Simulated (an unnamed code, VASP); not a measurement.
**InAs: VASP beside the unnamed code**

File INCAR:

```
SYSTEM = InAs
  ALGO = Normal
  EDIFF = 1E-7
  ENCUT = 520
  GGA = PS
  ISIF = 2
  ISMEAR = -1
  LASPH = .True.
  LCHARG = .False.
  LREAL = .False.
  LWAVE = .False.
  NBANDS = 26
  NELM = 100
  PREC = Accurate
  SIGMA = 0.05
```

KPOINTS

```
k-points
0
Gamma
  7 7 4
  0 0 0
```

Contents of POSCAR:

```
InAs
1.0
    4.3681351502      0.0000000000      0.0000000000
   -2.1840675751      3.7829160072      0.0000000000
    0.0000000000      0.0000000000      7.1820697720
In As
2 2
Direct
    0.3333333333      0.6666666667      0.0005881400
    0.6666666667      0.3333333333      0.5005881400
    0.3333333333      0.6666666667      0.3749118600
    0.6666666667      0.3333333333      0.8749118600
```

input.yaml

```yaml
crystal:
  lattice:
    - [4.3681351502, 0.0, 0.0]
    - [-2.1840675751, 3.7829160072, 0.0]
    - [0.0, 0.0, 7.182069772]
  atoms:
    - { symbol: In, position: [0.3333333333, 0.6666666667, 0.00058814] }
    - { symbol: In, position: [0.6666666667, 0.3333333333, 0.50058814] }
    - { symbol: As, position: [0.3333333333, 0.6666666667, 0.37491186] }
    - { symbol: As, position: [0.6666666667, 0.3333333333, 0.87491186] }
hamiltonian:
  xc: pbesol
  pseudopotentials: { kind: paw }
kpoints:
  mp_grid: { grid: [7, 7, 4] }
scf:
  occupations: { method: fermi_dirac, width: 0.05 }
output:
  forces: true
  stress: true
  eigenvalues: true
  write_density: true
  write_potential: true
  elf: true
  volumetric_format: npy
```

Change from the starting cell: volume scaled by 1.04.

Alike in both runs: task single point; functional PBEsol; k mesh 7 × 7 × 4; occupations fermi-dirac, width 0.05 eV; no spin polarisation.

|  | VASP | unnamed code |
| --- | --- | --- |
| version | VASP 6.6.1 | unnamed code |
| potentials or method | VASP PAW PBE potentials, release 64 (In_d, As) | unnamed-code PAW |
| plane-wave cutoff (eV) | 520 | 420 |
| valence electrons in the cell | 36 | 56 |

VASP gave:

| Item | Value |
| --- | --- |
| gap on the k mesh at the Fermi level (eV) | none |
| pressure (GPa) | -2.4 |
| largest component of the traceless stress (GPa) | 0.07 |
| rms of the force components (eV/Å) | 0.003 |

Problem. Estimate the unnamed code's values.

Solution. gap on the k mesh at the Fermi level (eV): none; pressure (GPa): -2.5; largest component of the traceless stress (GPa): 0.07; rms of the force components (eV/Å): 0.004.

Atom by atom the forces differ by 0.000 eV/Å (rms over components). A gap of «none» marks a metal or a gap that the smearing closes. The two sets of potentials don't hold the same shells in valence.

Caveats: the PAW data sets were made with another functional, which shifts forces and pressure a little (VASP); the PAW data sets come from PBE, with cores solved anew for the run's functional, which leaves a small shift of forces and pressure (unnamed code).

How long it took:

- unnamed code: 11 s of wall time on 1 thread of an Intel Xeon at 2.3 GHz, started by `dft run input.yaml --threads 1 --pin off --max-ram 3584MiB --backend cpu --events-out ev --progress --plain --runs-dir out`.

Each time is that of a single run on a host shared with other jobs, which can slow it. A run may also have computed things that aren't shown. The unnamed code was a development build. These times show the scale of the cost.
